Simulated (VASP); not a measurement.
Write the native input for VASP 6.6.1 that does the following.

- Task: single point
- Functional: PBE
- Potentials or basis: VASP PAW PBE potentials, release 64 (In_d, Ga_d, N)
- Cutoff: 520 eV
- k mesh: 9 × 9 × 3
- Occupations: fermi-dirac, width 0.05 eV
- Spin: no spin polarisation
- Further INCAR settings: ALGO = Normal; EDIFF = 1e-07; NBANDS = 46

The structure of In3GaN4 lies in POSCAR:

```
In3GaN4
1.0
    3.4928801625      0.0000000000      0.0000000000
   -1.7464400812      3.0249229531      0.0000000000
    0.0000000000      0.0000000000     11.3548610000
In Ga N
3 1 4
Direct
    0.3333333333      0.6666666667      0.4905240000
    0.3333333333      0.6666666667      0.0084400000
    0.0000000000      0.0000000000      0.7495550000
    0.0000000000      0.0000000000      0.2467410000
    0.3333333333      0.6666666667      0.8163080000
    0.3333333333      0.6666666667      0.2964120000
    0.0000000000      0.0000000000      0.5581000000
    0.0000000000      0.0000000000      0.0747180000
```

The cell comes from a database or a generator and needn't be the stable form of this composition.

These files were run (other wordings do the same):

INCAR

```
SYSTEM = In3GaN4
ALGO = Normal
EDIFF = 1E-7
ENCUT = 520
GGA = PE
ISIF = 2
ISMEAR = -1
LASPH = .TRUE.
LCHARG = .FALSE.
LREAL = .FALSE.
LWAVE = .FALSE.
NBANDS = 46
NELM = 100
PREC = Accurate
SIGMA = 0.05
```

KPOINTS

```
k-points
0
G
  9 9 3
  0 0 0
```

Potentials or basis: VASP PAW PBE potentials, release 64 (In_d, Ga_d, N).

Command:

```sh
$ cat potpaw_PBE.64/In_d/POTCAR potpaw_PBE.64/Ga_d/POTCAR potpaw_PBE.64/N/POTCAR > POTCAR
$ mpirun -np 1 vasp_std > vasp.out
```

It gave:

| Item | Value |
| --- | --- |
| Pressure | 0.2 GPa |
| Largest force | 0.065 eV/Å |
| Band gap on the k mesh | none (metal or under the smearing width) |

It took 3.1 min on 1 thread of Intel(R) Xeon(R) Platinum 8375C CPU @ 2.90GHz (Ice Lake), on a shared host, peak memory 0.32 GiB.
